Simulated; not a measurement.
## IrOsRu: what symmetry allows forces and stress to be

```
Ru Os Ir
1.0
     2.80255    0.00000    0.00000
    -1.40128    2.42708    0.00000
     0.00000    0.00000    7.05797
Ru Os Ir
1 1 1
Direct
  0.33333 0.66667 0.65121
  0.66667 0.33333 0.34999
  0.00000 0.00000 0.99880
```

All numbers below come from DFT PBE, scalar-relativistic, plane waves, PAW.

Cutoff 420 eV; k points 18×18×6 on the computed 3-atom cell (Γ-centred); Gaussian smearing, width 0.10 eV; no spin polarisation.

This distorted cell has space group P3m1, with 6 operations.

**Question.** Without a calculation: in which directions can each atom feel a force?

**Answer.** A force must be left unchanged by every operation that keeps its atom in place, so it lies in the space that those operations leave fixed. Atoms that the group maps onto each other feel forces of one size.
| atom | site symmetry | operations at the site | equivalent to atom | allowed force (Cartesian) |
| --- | --- | --- | --- | --- |
| Ru1 | 3m. | 6 | 1 | along (0.00, 0.00, 1.00) |
| Os2 | 3m. | 6 | 2 | along (0.00, 0.00, 1.00) |
| Ir3 | 3m. | 6 | 3 | along (0.00, 0.00, 1.00) |

That leaves 3 independent force components of 9, tied by 1 condition that the forces sum to zero, so 2 remain. A relaxation in this cell that keeps the symmetry moves the atoms in these directions alone.

**Question.** And the stress tensor?

**Answer.** It must be invariant under the point group, which leaves 2 independent components: yz, xz, xy vanish; xx = yy.

**Question.** Do the computed values obey this?

**Answer.** Yes. Forces (eV/Å):
```
Ru1  0.000  0.000  0.495
Os2  0.000  0.000 -0.744
Ir3  0.000  0.000  0.249
```

Stress (GPa, compression positive, xx yy zz yz xz xy): -26.56 -26.56 -31.44 0.00 0.00 0.00. The program imposes the same operations on density, forces and stress, so this confirms the analysis and is no independent test of the calculation.

Spin–orbit coupling is left out, which can shift energies with elements as heavy as these.

Cost: the PBE single point behind this (3 atoms in its input) needed 21 s (wall time) on one thread (processor not recorded). Launch command: `dft run input.yaml --threads 1 --pin off --max-ram 1331MiB --backend cpu --events-out ev --progress --plain --runs-dir out`. The program was a development build.
